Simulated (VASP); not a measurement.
A run of VASP 6.6.1 is set up as follows.

File INCAR:

```
SYSTEM = Cr
PREC = Accurate ; ENCUT = 520
EDIFF = 1E-6 ; ISMEAR = 0
SIGMA = 0.15 ; LREAL = .False.
LASPH = .True. ; NELM = 100
ALGO = Fast ; ISIF = 2
LWAVE = .False. ; LCHARG = .True.
GGA = PE ; LELF = .True.
LVHAR = .True. ; NBANDS = 12
```

Contents of KPOINTS:

```
regular mesh
0
Gamma
  24 24 24
  0 0 0
```

File POSCAR:

```
Cr
1.0
   -0.3987540548      1.6637669183      1.6637669183
    1.6637669183     -0.3987540548      1.6637669183
    1.6637669183      1.6637669183     -0.3987540548
Cr
1
Direct
    0.0000000000      0.0000000000      0.0000000000
```

Potentials or basis: VASP PAW PBE potentials, release 64 (Cr_pv).

Command:

```bash
$ cat potpaw_PBE.64/Cr_pv/POTCAR > POTCAR
$ mpirun -np 1 vasp_std > vasp.out
```

Predict the band gap on the k mesh.

none (metal or under the smearing width).

Estimate the pressure.

-5.7 GPa.

Stress tensor (GPa, compression positive):
```
-5.65 10.65 10.65
10.65 -5.65 10.65
10.65 10.65 -5.65
```

Caveat: the run has no spin polarisation. Spin polarisation is off, so any magnetic state and its effect on volume and gap are missing.

Cost: the PBE single point behind this needed 2.1 min of wall time on one MPI rank of Intel Xeon Platinum 8488C (Sapphire Rapids). The host was shared with other jobs.
